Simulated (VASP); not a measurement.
# Si (Fd-3m) in VASP: a series of runs, part 2 of 2

VASP 6.6.1.

**3. Single point, PBE (grid = ENCUT=600 dk=0.35 cell=3x3x2 ISMEAR=0 SIGMA=0.05 LREAL=Auto EDIFF=1e-06)**

INCAR

```
PREC     = Accurate       # precision mode
ENCUT    = 600            # plane-wave cutoff, eV
EDIFF    = 1E-6           # SCF threshold, eV
ISMEAR   = 0              # smearing method
SIGMA    = 0.05           # smearing width, eV
LREAL    = Auto         
LASPH    = T              # aspherical terms in the spheres
NELM     = 120            # most SCF steps
ALGO     = Fast           # electronic algorithm
ISIF     = 2              # what is computed and relaxed
LWAVE    = F              # write WAVECAR
LCHARG   = F              # write CHGCAR
GGA      = PE             # functional
NBANDS   = 84             # bands
NCORE    = 1            
KPAR     = 2
```

KPOINTS

```
regular mesh
0
Gamma
  2 2 3
```

POSCAR

```
Si
1.0
    0.0000000000      8.1655535595      8.1655535595
    8.1655535595      0.0000000000      8.1655535595
    5.4437023730      5.4437023730      0.0000000000
Si
36
Direct
    0.1666666667      0.1666666667      0.2500000000
    0.1666666667      0.1666666667      0.7500000000
    0.1666666667      0.5000000000      0.2500000000
    0.1666666667      0.5000000000      0.7500000000
    0.1666666667      0.8333333333      0.2500000000
    0.1666666667      0.8333333333      0.7500000000
    0.5000000000      0.1666666667      0.2500000000
    0.5000000000      0.1666666667      0.7500000000
    0.5000000000      0.5000000000      0.2500000000
    0.5000000000      0.5000000000      0.7500000000
    0.5000000000      0.8333333333      0.2500000000
    0.5000000000      0.8333333333      0.7500000000
    0.8333333333      0.1666666667      0.2500000000
    0.8333333333      0.1666666667      0.7500000000
    0.8333333333      0.5000000000      0.2500000000
    0.8333333333      0.5000000000      0.7500000000
    0.8333333333      0.8333333333      0.2500000000
    0.8333333333      0.8333333333      0.7500000000
    0.2500000000      0.2500000000      0.3750000000
    0.2500000000      0.2500000000      0.8750000000
    0.2500000000      0.5833333333      0.3750000000
    0.2500000000      0.5833333333      0.8750000000
    0.2500000000      0.9166666667      0.3750000000
    0.2500000000      0.9166666667      0.8750000000
    0.5833333333      0.2500000000      0.3750000000
    0.5833333333      0.2500000000      0.8750000000
    0.5833333333      0.5833333333      0.3750000000
    0.5833333333      0.5833333333      0.8750000000
    0.5833333333      0.9166666667      0.3750000000
    0.5833333333      0.9166666667      0.8750000000
    0.9166666667      0.2500000000      0.3750000000
    0.9166666667      0.2500000000      0.8750000000
    0.9166666667      0.5833333333      0.3750000000
    0.9166666667      0.5833333333      0.8750000000
    0.9166666667      0.9166666667      0.3750000000
    0.9166666667      0.9166666667      0.8750000000
```

Potentials or basis: VASP PAW PBE potentials, release 64 (Si).

Started as:

```bash
$ cat potpaw_PBE.64/Si/POTCAR > POTCAR
$ mpirun -np 4 vasp_std > vasp.out
```

OUTCAR:

```text
PREC = Accurate
   ENCUT = 600
   EDIFF = 1E-6
   ISMEAR = 0
   LREAL = Auto
   LASPH = T
   NELM = 120
   ISIF = 2
   GGA = PE

 Found      6 irreducible k-points:

 Following reciprocal coordinates:
            Coordinates               Weight
  0.000000  0.000000  0.000000      1.000000
  0.500000  0.000000  0.000000      2.000000
  0.500000  0.500000  0.000000      1.000000
  0.000000  0.000000  0.333333      2.000000
  0.500000  0.000000  0.333333      4.000000
  0.500000  0.500000  0.333333      2.000000
   k-points           NKPTS =      6   k-points in BZ     NKDIM =      6   number of bands    NBANDS=     84
   number of dos      NEDOS =    301   number of ions     NIONS =     36
   total plane-waves  NPLWV = 589824
   dimension x,y,z NGX =    96 NGY =   96 NGZ =   64
   dimension x,y,z NGXF=   192 NGYF=  192 NGZF=  128
   ions per type =              36
   NGX,Y,Z   is equivalent  to a cutoff of  13.82, 13.82, 13.82 a.u.
   NGXF,Y,Z  is equivalent  to a cutoff of  27.64, 27.64, 27.64 a.u.
 SYSTEM =  unknown system
   PREC   = accura    normal or accurate (medium, high low for compatibility)
   ISTART =      0    job   : 0-new  1-cont  2-samecut
   ICHARG =      2    charge: 1-file 2-atom 10-const
   ISPIN  =      1    spin polarized calculation?
   LNONCOLLINEAR =      F non collinear calculations
   LSORBIT =      F    spin-orbit coupling
   LASPH  =      T    aspherical Exc in radial PAW
   ENCUT  =  600.0 eV  44.10 Ry    6.64 a.u.  23.06 23.06 15.38*2*pi/ulx,y,z
   NELM   =    120;   NELMIN=  2; NELMDL= -5     # of ELM steps
   EDIFF  = 0.1E-05   stopping-criterion for ELM
   LREAL  =      T    real-space projection
   EDIFFG = 0.1E-04   stopping-criterion for IOM
   NSW    =      0    number of steps for IOM
   IBRION =     -1    ionic relax: 0-MD 1-quasi-New 2-CG
   NFREE  =      0    steps in history (QN), initial steepest desc. (CG)
   ISIF   =      2    stress and relaxation
   ISYM   =      2    0-nonsym 1-usesym 2-fastsym
   POTIM  = 0.5000    time-step for ionic-motion
   TEBEG  =    0.0;   TEEND  =   0.0 temperature during run
   PSTRESS=    0.0 pullay stress
   NELECT =     144.0000    total number of electrons
   NUPDOWN=      -1.0000    fix difference up-down
   EMIN   =  10.00;   EMAX   =-10.00  energy-range for DOS
   EFERMI =   0.00;   METHOD = LEGACY
   ISMEAR =     0;   SIGMA  =   0.05  broadening in eV -4-tet -1-fermi 0-gaus
   EFERMI_NEDOS =   21; number of points for ismear=-14 and -15
   IALGO  =     68    algorithm
   IMIX   =      4    mixing-type and parameters
     AMIX     =   0.40;   BMIX     =  1.00
     AMIX_MAG =   1.60;   BMIX_MAG =  1.00
  volume/ion in A,a.u.               =      20.16       136.08
  Fermi-wavevector in a.u.,A,eV,Ry     =   0.954766  1.804247 12.402783  0.911579
  Thomas-Fermi vector in A             =   2.083543
   LORBIT       =      0    0 simple, 1 ext, 2 COOP (PROOUT), +10 PAW based schemes
   GGA     = PE    functional components
   LHFCALC =     F    Hartree Fock is set to
   AEXX    =    0.0000 exact exchange contribution
   IVDW    =     0    specifies the selected vdW correction
   LEPSILON=     F    determine dielectric tensor
   LRPA    =     F    only Hartree local field effects (RPA)
 non-spin polarized calculation
 RMM-DIIS sequential band-by-band and
 Gauss-broadening in eV      SIGMA  =   0.05
  energy-cutoff  :      600.00
  volume of cell :      725.93
 maximum number of plane-waves:     24236
 NGX is ok and might be reduce to    96
   NGX = 47   NGY = 47   NGZ = 31

 number of electron     143.9999992 magnetization

 Free energy of the ion-electron system (eV)
  ---------------------------------------------------
  ext. energy  EPLUGINS =         0.00000000
  ---------------------------------------------------
  free energy    TOTEN  =      -194.84340572 eV

  energy without entropy =     -194.84340572  energy(sigma->0) =     -194.84340572

 E-fermi :   5.9835     XC(G=0):  -9.3760

 val. band max:        5.7617265857   @ k =   0.0000   0.0000   0.0000
 cond. band min:       6.4834295963   @ k =   0.5000   0.5000   0.0000
 fundamental gap:      0.7217030106
 Fermi energy:         5.9834860295

 k-point     1 :       0.0000    0.0000    0.0000
  band No.  band energies     occupation
      1      -6.1483      2.00000
      2      -4.7805      2.00000
      3      -4.7805      2.00000
      4      -4.7805      2.00000
      5      -4.7805      2.00000
      6      -4.2555      2.00000
[... 511 lines left out ...]
     83       8.5487      0.00000
     84       8.5945      0.00000

------------------------ aborting loop because EDIFF is reached ----------------------------------------

  FORCE on cell =-STRESS in cart. coord.  units (eV):
  Direction    XX          YY          ZZ          XY          YZ          ZX
  --------------------------------------------------------------------------------------
  -------------------------------------------------------------------------------------
  Total        5.7403773      5.7403773      5.7404918     -0.0000243      0.0000132      0.0000131
  in kB       12.6693809     12.6693809     12.6696336     -0.0000536      0.0000290      0.0000290
  external PRESSURE =      12.6694651 kB  Pullay stress =       0.0000000 kB

 VOLUME and BASIS-vectors are now :
 -----------------------------------------------------------------------------
  energy-cutoff  :      600.00
  volume of cell :      725.93
      direct lattice vectors                 reciprocal lattice vectors
     0.000000000  8.165553559  8.165553559    -0.061232836  0.061232836  0.061232836
     8.165553559  0.000000000  8.165553559     0.061232836 -0.061232836  0.061232836
     5.443702373  5.443702373  0.000000000     0.091849254  0.091849254 -0.091849254

 POSITION                                       TOTAL-FORCE (eV/Angst)
 -----------------------------------------------------------------------------------
      2.72185      2.72185      2.72185         0.000002      0.000002     -0.000000
      5.44370      5.44370      2.72185         0.000002      0.000002     -0.000000
      5.44370      2.72185      5.44370         0.000002      0.000002     -0.000000
      8.16555      5.44370      5.44370         0.000002      0.000002     -0.000000
      8.16555      2.72185      8.16555         0.000002      0.000002     -0.000000
     10.88740      5.44370      8.16555         0.000002      0.000002     -0.000000
[... 28 lines left out ...]
      9.52648      9.52648     14.97018        -0.000002     -0.000002      0.000000
     12.24833     12.24833     14.97018        -0.000002     -0.000002      0.000000
 -----------------------------------------------------------------------------------
    total drift:                                0.000000      0.000000      0.000001

  FREE ENERGIE OF THE ION-ELECTRON SYSTEM (eV)
  ---------------------------------------------------
  free  energy   TOTEN  =      -194.8434057179 eV

  energy  without entropy=     -194.8434057178  energy(sigma->0) =     -194.84340572
```

stdout:

```text
POSCAR found type information on POSCAR Si
 POSCAR found :  1 types and      36 ions
 scaLAPACK will be used
 LDA part: xc-table for (Slater+PW92), standard interpolation
 -----------------------------------------------------------------------------
|                                                                             |
|           W    W    AA    RRRRR   N    N  II  N    N   GGGG   !!!           |
|           W    W   A  A   R    R  NN   N  II  NN   N  G    G  !!!           |
|           W    W  A    A  R    R  N N  N  II  N N  N  G       !!!           |
|           W WW W  AAAAAA  RRRRR   N  N N  II  N  N N  G  GGG   !            |
|           WW  WW  A    A  R   R   N   NN  II  N   NN  G    G                |
|           W    W  A    A  R    R  N    N  II  N    N   GGGG   !!!           |
|                                                                             |
|     Your reciprocal lattice and k-lattice belong to different lattice       |
|     classes:                                                                |
|                                                                             |
|        The reciprocal lattice is base-centered monoclinic,                  |
|        whereas your k-lattice is body-centered cubic.                       |
|                                                                             |
|     Results are often still useful ...                                      |
|                                                                             |
 -----------------------------------------------------------------------------

 POSCAR, INCAR and KPOINTS ok, starting setup
 FFT: planning ... GRIDC
 FFT: planning ... GRID_SOFT
 FFT: planning ... GRID
 WAVECAR not read
 entering main loop
```

Wall time 4.7 min (4 MPI ranks of Intel Xeon Platinum 8559C (Emerald Rapids), shared host); peak memory 0.72 GiB.

The run converged, but some of its settings lie outside the range that counts as converged, so its numbers aren't taken as properties of the crystal.

Results:

```yaml
Free_energy: -194.8434 eV
Pressure: 1.3 GPa
Band_gap_on_the_k_mesh: 0.72 eV
```

Caveat: an odd mesh through Γ misses points on the zone boundary, where band edges often lie.

**4. Single point, PBE (grid = ENCUT=350 dk=1.6 cell=3x3x2 ISMEAR=0 SIGMA=0.05 LREAL=Auto EDIFF=1e-06)**

Edit INCAR of step 3 so:

```diff
@@ -1,3 +1,3 @@
 PREC     = Accurate       # precision mode
-ENCUT    = 600            # plane-wave cutoff, eV
+ENCUT    = 350            # plane-wave cutoff, eV
 EDIFF    = 1E-6           # SCF threshold, eV
@@ -14,3 +14,3 @@
 NBANDS   = 84             # bands
-NCORE    = 1            
-KPAR     = 2
+NCORE    = 2            
+KPAR     = 1
```

KPOINTS

```
regular mesh
0
Gamma
  1 1 1
```

POSCAR is that of step 3.

Started as:

```bash
$ cat potpaw_PBE.64/Si/POTCAR > POTCAR
$ mpirun -np 4 vasp_std > vasp.out
```

Run time: 17 s. Hardware: 4 MPI ranks of Intel Xeon Platinum 8559C (Emerald Rapids), shared host; peak memory 0.24 GiB.

These settings aren't checked as converged: the numbers below hold their error.

What came out:

* Free energy: -182.0068 eV
* Pressure: 3.0 GPa
* Band gap on the k mesh: 0.68 eV

Caveat: the k mesh is coarse (spacing up to 1.00 Å⁻¹), so the values aren't converged; the result breaks the symmetry of the cell; an odd mesh through Γ misses points on the zone boundary, where band edges often lie; the run breaks the cell's symmetry a little.
